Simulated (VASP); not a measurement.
# Settings for AlP: RPA pressure from two volumes

AlP, F-43m (no. 216), 2 atoms in the cell. PBE, RPA total energies; PAW potentials P_GW, Al_GW (PBE set). VASP 6.6.1.

Wanted: pressure from correlation alone within 0.3 GPa.

Long-wave limit: k.p perturbation theory (LOPTICS); k mesh of the exchange step: 6 × 6 × 6; Volumes (share of the given one): 0.97, 1.03.

## k mesh of the correlation step

| k mesh of the correlation step | Pressure from correlation alone (GPa) | Time (s) |
|---|---|---|
| 2x2x2 | -2.89 | 91 |
| 3x3x3 | -2.76 | 127 |
| 4x4x4 | -2.84 | 382 |
| 5x5x5 (reference) | -2.83 | 757 |

Chosen: 2x2x2, the loosest value from which every tighter one stays within the tolerance.

## The input

INCAR.step1:
```
ISMEAR = 0
SIGMA = 0.05
EDIFF = 1E-8
PREC = Accurate
LASPH = T
LREAL = F
LCHARG = F
ENCUT = 300
GGA = PE
LWAVE = T
ALGO = Normal
KPAR = 4
```

INCAR.step2:
```
ISMEAR = 0
SIGMA = 0.05
EDIFF = 1E-8
PREC = Accurate
LASPH = T
LREAL = F
LCHARG = F
ENCUT = 300
GGA = PE
ALGO = Eigenval
NELM = 1
LWAVE = F
PRECFOCK = Fast
LHFCALC = T
AEXX = 1.0
ALDAC = 0.0
AGGAC = 0.0
HFRCUT = -1
KPAR = 4
```

INCAR.step3:
```
ISMEAR = 0
SIGMA = 0.05
EDIFF = 1E-8
PREC = Accurate
LASPH = T
LREAL = F
LCHARG = F
ENCUT = 300
GGA = PE
ALGO = ACFDT
NOMEGA = 12
LWAVE = F
PRECFOCK = Fast
LOPTICS = T
```

KPOINTS.step1:
```
k-points
0
Gamma
  6 6 6
```

KPOINTS.step3:
```
Automatic mesh
0
Gamma
  2 2 2
  0 0 0
```

POSCAR.step1:
```
AlP
1.0
    0.0000000000      2.6979678146      2.6979678146
    2.6979678146      0.0000000000      2.6979678146
    2.6979678146      2.6979678146      0.0000000000
P Al
1 1
Direct
    0.7500000000      0.7500000000      0.7500000000
    0.0000000000      0.0000000000      0.0000000000
```

POSCAR.step4:
```
AlP
1.0
    0.0000000000      2.7524869036      2.7524869036
    2.7524869036      0.0000000000      2.7524869036
    2.7524869036      2.7524869036      0.0000000000
P Al
1 1
Direct
    0.7500000000      0.7500000000      0.7500000000
    0.0000000000      0.0000000000      0.0000000000
```

Commands (each step's output is kept before the next begins):
```
cat potpaw_PBE.64/P_GW/POTCAR potpaw_PBE.64/Al_GW/POTCAR > POTCAR
cp INCAR.step1 INCAR
cp KPOINTS.step1 KPOINTS
cp POSCAR.step1 POSCAR
mpirun -np 4 vasp_std > vasp.out
cp INCAR.step2 INCAR
mpirun -np 4 vasp_std > vasp.out
rm WAVECAR CHG
cp INCAR.step3 INCAR
cp KPOINTS.step3 KPOINTS
mpirun -np 4 vasp_std > vasp.out
rm WAVECAR CHG WAVEDER
cp INCAR.step1 INCAR
cp KPOINTS.step1 KPOINTS
cp POSCAR.step4 POSCAR
mpirun -np 4 vasp_std > vasp.out
cp INCAR.step2 INCAR
mpirun -np 4 vasp_std > vasp.out
rm WAVECAR CHG
cp INCAR.step3 INCAR
cp KPOINTS.step3 KPOINTS
mpirun -np 4 vasp_std > vasp.out
```

The chosen input took VASP 6.6.1 91 s on 4 cores (AMD EPYC 7R43 (Zen 3)), a shared host.
